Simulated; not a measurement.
A 14-atom cell of Zn2SnO4 (Imma) from a materials database at its r2SCAN geometry, run at 3 levels of theory. Non-magnetic throughout; all numbers are computed.

The PBE+SOC input:
```yaml
crystal:
  lattice:
    - [-2.9972485473, 3.1175638064, 4.3379927305]
    - [2.9972485473, -3.1175638064, 4.3379927305]
    - [2.9972485473, 3.1175638064, -4.3379927305]
  atoms:
    - { symbol: Zn, position: [0.3911173222, 0.1411173222, 0.25] }
    - { symbol: Zn, position: [0.6088826778, 0.8588826778, 0.75] }
    - { symbol: Zn, position: [0.0, 0.5, 0.0] }
    - { symbol: Zn, position: [0.0, 0.0, 0.5] }
    - { symbol: Sn, position: [0.5, 0.5, 0.0] }
    - { symbol: Sn, position: [0.0, 0.5, 0.5] }
    - { symbol: O, position: [0.7515117336, 0.7347248133, 0.0167869203] }
    - { symbol: O, position: [0.217937893, 0.7347248133, 0.4832130797] }
    - { symbol: O, position: [0.750844175, 0.2675071347, 0.0166629597] }
    - { symbol: O, position: [0.750844175, 0.7341812153, 0.4833370403] }
    - { symbol: O, position: [0.249155825, 0.2658187847, 0.5166629597] }
    - { symbol: O, position: [0.249155825, 0.7324928653, 0.9833370403] }
    - { symbol: O, position: [0.782062107, 0.2652751867, 0.5167869203] }
    - { symbol: O, position: [0.2484882664, 0.2652751867, 0.9832130797] }
kpoints:
  mp_grid: { grid: [6, 6, 6] }
  band_path:
    path:
      - [0.0, 0.0, 0.0]
      - [0.5, 0.5, -0.5]
      - [0.3693460049, 0.6306539951, -0.3693460049]
      - [-0.3693460049, 0.3693460049, 0.3693460049]
      - [0.3791198672, -0.3791198672, 0.3791198672]
      - [0.6208801328, 0.3791198672, -0.3791198672]
      - [0.0, 0.5, 0.0]
      - [0.25, 0.25, 0.25]
      - [0.5, 0.0, 0.0]
    npoints: 1
hamiltonian:
  xc: pbe
scf:
  occupations: { method: fermi_dirac, width: 0.02 }
  n_extra_bands: 14
magnetization:
  noncollinear: true
  spin_orbit: true
output:
  forces: true
  stress: true
  eigenvalues: true
```

Main results, then, where recorded, the levels near the gap in eV from the Fermi energy (columns number the bands from 0), one row a point of the path (Γ, X, F₂, Σ₀, Y₀, U₀, R, W, S):
```
Crystal: 14 atoms, lattice volume = 162.139 Å³
Symmetry: 8 space group operations + 8 with time reversal
Magnetic group: BNS 74.555 (UNI 653)
```
```
Basis set: ecut = 420 eV, 3179 PW (Γ)
k-points: 46 of 216
SCF 1 converged in 12 iterations: F = -29869.484313 eV  dr2 = 2.13e-8
Free energy (F): -29869.484313 eV
Fermi energy:    9.394845 eV
--- Forces (eV/Å), atoms counted from 1 ---
  atom   1  Zn      0.00000      0.00000      0.01499
  atom   2  Zn      0.00000      0.00000    -0.01499
  atom   3  Zn      0.00000      0.00000      0.00000
  atom   4  Zn      0.00000      0.00000      0.00000
  atom   5  Sn      0.00000      0.00000      0.00000
  atom   6  Sn      0.00000      0.00000      0.00000
  atom   7  O       0.00000    -0.03289      0.22209
  atom   8  O       0.00000      0.03289      0.22209
  atom   9  O     -0.27561      0.00000    -0.02155
  atom  10  O       0.27561      0.00000    -0.02155
  atom  11  O     -0.27561      0.00000      0.02155
  atom  12  O       0.27561      0.00000      0.02155
  atom  13  O       0.00000    -0.03289    -0.22209
  atom  14  O       0.00000      0.03289    -0.22209
--- Stress (GPa, compression-positive) ---
        6.780753       0.000000       0.000000
        0.000000       7.287200       0.000000
        0.000000       0.000000       7.077684
  P = ⅓ Tr σ = 7.0485 GPa (70.485 kbar)
```

PBE+SOC gives a direct gap of 1.05 eV at Γ.

Problem. Another run on the same cell gave
```
Basis set: ecut = 500 eV, 4079 PW (Γ)
k-points: 46 of 216
SCF 1 converged in 9 iterations: F = -29931.873589 eV  dr2 = 7.54e-8
Free energy (F): -29931.873589 eV
Fermi energy:    8.455223 eV
--- Forces (eV/Å), atoms counted from 1 ---
  atom   1  Zn      0.00000      0.00000    -0.00405
  atom   2  Zn      0.00000      0.00000      0.00405
  atom   3  Zn      0.00000      0.00000      0.00000
  atom   4  Zn      0.00000      0.00000      0.00000
  atom   5  Sn      0.00000      0.00000      0.00000
  atom   6  Sn      0.00000      0.00000      0.00000
  atom   7  O       0.00000    -0.00030    -0.00110
  atom   8  O       0.00000      0.00030    -0.00110
  atom   9  O     -0.00112      0.00000    -0.00036
  atom  10  O       0.00112      0.00000    -0.00036
  atom  11  O     -0.00112      0.00000      0.00036
  atom  12  O       0.00112      0.00000      0.00036
  atom  13  O       0.00000    -0.00030      0.00110
  atom  14  O       0.00000      0.00030      0.00110
--- Stress (GPa, compression-positive) ---
        0.017792       0.000000       0.000000
        0.000000       0.021509       0.000000
        0.000000       0.000000      -0.020820
  P = ⅓ Tr σ = 0.0062 GPa (0.062 kbar)
```
```tsv
band_59	band_60	band_61	band_62	band_63	band_64
-0.448	-0.306	0.000	1.585	4.980	5.491
-1.309	-0.385	-0.034	4.679	5.672	6.303
-1.097	-0.442	-0.264	4.769	5.856	5.877
-1.097	-0.442	-0.264	4.769	5.856	5.877
-1.139	-0.698	-0.050	4.929	5.447	6.039
-1.139	-0.698	-0.050	4.929	5.447	6.039
-0.603	-0.516	-0.444	4.061	4.905	6.028
-0.917	-0.718	-0.718	5.285	5.285	6.183
-0.930	-0.543	-0.062	4.351	4.510	6.416
```
Which level of theory gave it?

Solution. It is r2SCAN, on 6×6×6; the blocks that differ from the first input, but for the band path:
```yaml
hamiltonian:
  xc: r2scan
scf:
  occupations: { method: fixed }
  n_extra_bands: 7
```
(magnetization left out)
The r2SCAN gap is direct at Γ: 1.59 eV. The mean stress is close to zero (0.01 GPa).

PBE0. Against the first input these blocks differ (the band path and keys that only write files left aside):
```yaml
kpoints:
  mp_grid: { grid: [4, 4, 4] }
hamiltonian:
  xc: pbe0
scf:
  occupations: { method: fixed }
  n_extra_bands: 7
```
(magnetization left out)

```
Basis set: ecut = 420 eV, 3179 PW (Γ)
k-points: 18 of 64
SCF 1 stopped early in 3 iterations: F = -29864.978659 eV  dr2 = 9.68e-5
Exchange kernel: α = 0.2500, full range, Wigner–Seitz truncation, v(0) = 16491.3952 eV·Å³, q-mesh 4×4×4
SCF 2 stopped early in 7 iterations: F = -29871.611451 eV  dr2 = 2.00e-5
hybrid outer 1: dexx = +1.085e-1 eV, tail = 4.02e-4 eV
SCF 3 converged in 6 iterations: F = -29871.607667 eV  dr2 = 9.65e-10
hybrid outer 2: dexx = +6.475e-6 eV, tail = 1.40e-7 eV, Δε = 4.71e-3 eV, ΔF = 1.13e-2 eV/Å
SCF 4 converged in 2 iterations: F = -29871.607665 eV  dr2 = 1.03e-9
hybrid outer 3: dexx = +4.018e-9 eV, tail = 3.08e-9 eV, Δε = 7.34e-5 eV, ΔF = 3.80e-5 eV/Å
Free energy (F): -29871.607665 eV
Fermi energy:    7.104388 eV
--- Forces (eV/Å), atoms counted from 1 ---
  atom   1  Zn      0.00000      0.00000    -0.01143
  atom   2  Zn      0.00000      0.00000      0.01143
  atom   3  Zn      0.00000      0.00000      0.00000
  atom   4  Zn      0.00000      0.00000      0.00000
  atom   5  Sn      0.00000      0.00000      0.00000
  atom   6  Sn      0.00000      0.00000      0.00000
  atom   7  O       0.00000    -0.00491    -0.21861
  atom   8  O       0.00000      0.00491    -0.21861
  atom   9  O       0.23338      0.00000      0.00430
  atom  10  O     -0.23338      0.00000      0.00430
  atom  11  O       0.23338      0.00000    -0.00430
  atom  12  O     -0.23338      0.00000    -0.00430
  atom  13  O       0.00000    -0.00491      0.21861
  atom  14  O       0.00000      0.00491      0.21861
--- Stress (GPa, compression-positive) ---
        0.336876       0.000000       0.000000
        0.000000      -0.329281       0.000000
        0.000000       0.000000      -0.329752
  P = ⅓ Tr σ = -0.1074 GPa (-1.074 kbar)
```
```tsv
band_59	band_60	band_61	band_62	band_63	band_64
-0.465	-0.304	0.000	3.524	7.029	7.543
-1.215	-0.405	-0.033	6.776	7.807	8.505
-1.067	-0.446	-0.284	6.862	7.981	8.020
-1.067	-0.446	-0.284	6.862	7.981	8.020
-1.135	-0.747	-0.043	7.044	7.593	8.183
-1.135	-0.747	-0.043	7.044	7.593	8.183
-0.566	-0.537	-0.445	6.101	6.968	8.191
-0.962	-0.713	-0.713	7.414	7.414	8.351
-0.988	-0.498	-0.050	6.429	6.570	8.568
```

The PBE0 gap is direct at Γ: 3.52 eV. The mean stress, -0.1 GPa, is small, and the program warns that its thresholds are loose for a hybrid's stress.

Small level splittings and stresses of the hybrids carry the error of their coarser meshes.

Totals of different functionals, or with and without spin-orbit coupling, can't be compared.

Only the levels marked +SOC include spin-orbit coupling.

Timing: 6 timed runs behind this (inputs of 14 atoms) took 15 s to 3.1 min of wall time each (median 29 s), on one NVIDIA H100 GPU, with 2 threads of AMD EPYC 7R13 (Zen 3). Among them: r2SCAN single point, 15 s; PBE band structure, 15 s; r2SCAN relaxation, 31 s; PBE relaxation, 32 s; PBE0 single point, 3.1 min. Each time covers all that its run computed. The hosts were shared, so the times are rough. The program was a development build.
